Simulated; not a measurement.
# How much do the gradients of K3H5Pt depend on the method?

Cell: a Materials Project structure (computed, not necessarily an observed phase), atoms as given.

Space group P4/mbm (No. 127); a = 7.3601, c = 5.7141 Å.

```csv
site,Wyckoff,site symmetry,x,y,z
K1,2a,4/m..,0.5000,0.5000,0.0000
K3,4h,m.2m,0.1838,0.6838,0.5000
H7,2b,4/m..,0.5000,0.5000,0.5000
H9,8k,..m,0.6131,0.1131,0.7986
Pt,2d,m.mm,0.5000,0.0000,0.0000
```

One atom of each set is listed.

First run. All values are calculated (DFT, PBE, plane waves and PAW, scalar-relativistic, 420 eV cutoff, Γ-centred 4×4×5 k-points, Fermi–Dirac smearing 0.05 eV), not measured.

| site | V_zz (10²¹ V/m²) | η |
| --- | --- | --- |
| K1 | -0.76 | 0.00 |
| K3 | -1.12 | 0.29 |
| H7 | -0.047 | 0.00 |
| H9 | 1.32 | 0.04 |
| Pt | 65.1 | 0.06 |

Second run. The same atoms and settings, except that the functional is r2SCAN and the cutoff is 500 eV.

Q: What does the second run give?

A: 

```csv
site,V_zz,η,change of V_zz
K1,-0.90,0.00,-0.14
K3,-1.20,0.20,-0.08
H7,-0.046,0.00,0.00
H9,1.32,0.04,0.00
Pt,72.1,0.05,+7.01
```

The largest change of V_zz is on Pt, from 65.1 to 72.1. In per cent, |V_zz| changes by +7 to +19 on K, 0 on H, +11 on Pt (all sites that start above 0.5).

Spin–orbit coupling is left out, which by the program's warning shifts gradients at and beside heavy atoms such as Pt by some per cent, and by up to a factor of two.
For the second run: With these PAW files V_zz is typically within 2 to 3 % of all-electron values, but misses above 10 % occur on Pt.

Of two timed runs behind this (inputs of 18 atoms), the shorter took 16 s of wall time and the longer 29 s, on one thread of Intel Xeon 6975P-C (Granite Rapids). Launch command: `dft run input.yaml --threads 1 --pin off --max-ram 2560MiB --backend cpu --events-out ev --progress --plain --runs-dir out`. The hosts were shared, and the program was a development build.
